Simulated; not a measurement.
# How CsI answers to pressure

```
Cs I
1.0
     0.00000    3.90508    3.90508
     3.90508    0.00000    3.90508
     3.90508    3.90508    0.00000
Cs I
1 1
Direct
  0.00000 0.00000 0.00000
  0.50000 0.50000 0.50000
```

The cell is the one relaxed in the Materials Project (mp-614603), not relaxed further here; entries there can be hypothetical.

No spin–orbit coupling, which matters for the heavy atoms here.

These are results of DFT, PBE, all-electron LAPW, scalar-relativistic, not measurements.

Numerical set-up: a Γ-centred 6×6×6 k mesh, Fermi–Dirac smearing of 0.03 eV, basis error target 0.5 meV/atom, no spin polarisation.

The cell is scaled evenly with fractional coordinates held. Semilocal gaps are too small, but their slopes carry over better.

| V/V(cell) | P (GPa) | gap on the k mesh (eV) |
| --- | --- | --- |
| 0.9500 | 0.68 | 4.015 |
| 0.9750 | 0.39 | 3.958 |
| 1.0000 | 0.15 | 3.905 |
| 1.0250 | -0.06 | 3.854 |

Q: From the rows at 0.9750 and 1.0250, what is the bulk modulus at the cell's volume?

A: B = −ΔP/Δln V = −[(-0.06) − (0.39)]/0.05001 = 9.0 GPa.

Q: What are the gap's volume deformation potential and pressure coefficient?

A: dEg/dln V = (3.854 − 3.958)/0.05001 = -2.08 eV, and dEg/dP = −(dEg/dln V)/B = 231 meV/GPa: pressure widens the gap.

Q: Predict the row at V/V(cell) = 1.0500. How far is a linear estimate of P off?

A: P = -0.24 GPa, gap 3.805 eV. The linear estimate P(cell) − B ln(V/V(cell)) = -0.29 GPa misses by 0.05 GPa, since the modulus falls on expansion.

Run times: 5 timed runs behind this (inputs of 2 atoms) needed 5.1 to 11 s of wall time each (median 5.4 s), on one thread (processor not recorded). The program was a development build.
